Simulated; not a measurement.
InTe:

```
Te In
1.0
     3.88236    0.00000    0.00000
     0.00000    3.88236    0.00000
     0.00000    0.00000    3.88236
Te In
1 1
Direct
  0.50000 0.50000 0.50000
  0.00000 0.00000 0.00000
```

The cell comes from a database or a generator and needn't be the stable form of this composition.

* Program: an electronic-structure code
* Task: relaxation of cell and atoms
* Functional: HSEsol
* Potentials or basis: built-in PAW
* Cutoff: 420 eV (not typed: the program's choice for these potentials)
* k mesh: 4 × 4 × 4
* Occupations: fermi-dirac, width 0.05 eV
* Spin: no spin polarisation

At the start: volume 29.26 Å³/atom.

Problem. Where does the relaxation end?

Solution. It ends after 5 steps and the volume is 27.27 Å³/atom (-6.8 %); space group Pm-3m (No. 221, to 0.05 Å).

Step by step:
| step | energy change (eV) | largest force (eV/Å) | volume (Å³) |
| --- | --- | --- | --- |
| 1 | 0.0000 | 0.0000 | 58.52 |
| 2 | -0.0393 | 0.0000 | 54.86 |
| 3 | -0.0397 | 0.0000 | 54.40 |
| 4 | -0.0398 | 0.0000 | 54.53 |
| 5 | -0.0388 | 0.0000 | 54.53 |

Final structure:
```xyz
2
Lattice="3.7921 0.0000 0.0000 0.0000 3.7921 0.0000 0.0000 0.0000 3.7921" Properties=species:S:1:pos:R:3 pbc="T T T"
Te    1.8960    1.8960    1.8960
In    0.0000    0.0000    0.0000
```

Caveat: the k mesh is coarse (spacing up to 0.40 Å⁻¹), so the values aren't converged, least of all with exact exchange; the plane-wave basis is chosen anew once the cell has moved, so the energies of steps on either side of that aren't comparable; the PAW data sets come from PBE, with cores solved anew for the run's functional, which leaves a small shift of forces and pressure.

The HSEsol cell relaxation behind this (2 atoms in its input) took 63 s of wall time on one NVIDIA H100 GPU, with 2 threads of AMD EPYC 7R13 (Zen 3). The host was shared, and the program was a development build.
